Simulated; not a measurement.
**SnH8N2Cl6 (Fm-3m) by several functionals**

All numbers come from an electronic-structure code. No magnetic order and no zero-point or thermal motion.

Structure: SnH8N2Cl6 (Fm-3m) from a database of computed structures, at its r2SCAN+rVV10 minimum. The symmetry is Fm-3m (No. 225, cubic); conventional cell a = 9.921 Å, 14.36 Å³ an atom. Sn has 6 Cl at 2.44 Å; H has 1 N at 1.03 Å; N has 4 H at 1.03 Å; Cl has 1 Sn at 2.44 Å.

```cif
data_structure
_symmetry_space_group_name_H-M 'Fm-3m'
_symmetry_Int_Tables_number 225
_cell_length_a 9.9213
_cell_length_b 9.9213
_cell_length_c 9.9213
_cell_angle_alpha 90.000
_cell_angle_beta 90.000
_cell_angle_gamma 90.000
_cell_volume 976.57
loop_
_atom_site_label
_atom_site_type_symbol
_atom_site_symmetry_multiplicity
_atom_site_Wyckoff_symbol
_atom_site_fract_x
_atom_site_fract_y
_atom_site_fract_z
_atom_site_occupancy
Sn1 Sn 4 a 0.00000 0.00000 0.00000 1
H1 H 32 f 0.19033 0.80967 0.69033 1
N1 N 8 c 0.25000 0.75000 0.75000 1
Cl1 Cl 24 e 0.50000 0.74621 0.00000 1
```

Relaxed lattice by functional, symmetry kept:

| functional | k mesh | a (Å) | volume (Å³/atom) |
| --- | --- | --- | --- |
| PBE-D3(BJ) | 4×4×4 | 9.989 | 14.66 |
| r2SCAN+rVV10 | 4×4×4 | 9.921 | 14.36 |

Band edges at fixed r2SCAN+rVV10 geometry:
```tsv
level	k mesh	gap (eV)	kind	edges	least direct gap (eV)
PBE	4×4×4	2.34	direct	Γ	2.34
PBE+SOC	4×4×4	2.32	direct	Γ	2.32
r2SCAN	4×4×4	2.81	direct	Γ	2.81
HSE06	4×4×4	3.64	direct	Γ	3.64
PBE0	4×4×4	4.37	direct	Γ	4.37
```
PBE: smearing of 0.02 eV; the others have fixed occupations.
Wave cutoffs: 420 eV, 500 eV (r2SCAN).

The HSE06 gap is direct at Γ: 3.64 eV. Spin-orbit coupling changes the PBE gap by -0.02 eV, to 2.32 eV.

r2SCAN covers 36 % of the step from PBE to HSE06. Spin-orbit coupling moves the least or the direct gap by up to 0.02 eV, so it can be left out where a tenth of an eV counts. Among these functionals the gap stays direct.

r2SCAN (ground state on 4×4×4): The clamped-ion dielectric constant comes out as 2.96 in all directions. Born charges, averaged over directions: Sn +3.55, H +0.50, N -0.64, Cl -1.04 e. The program notes that the ground state's band table doesn't vouch for all the bands that the response reads.

Only the levels marked +SOC include spin-orbit coupling.

Timing: 8 timed runs behind this (inputs of 17 atoms) took 2 to 66 s of wall time each (median 8 s), on one NVIDIA H100 GPU, with 4 threads of AMD EPYC 7R13 (Zen 3). Of these: PBE band structure, 2 s; r2SCAN single point, 2.4 s; PBE-D3(BJ) relaxation, 5.1 s; r2SCAN+rVV10 relaxation, 11 s; HSE06 single point, 38 s; PBE0 single point, 66 s. This isn't a like-for-like benchmark. The hosts were shared, and the program was a development build.
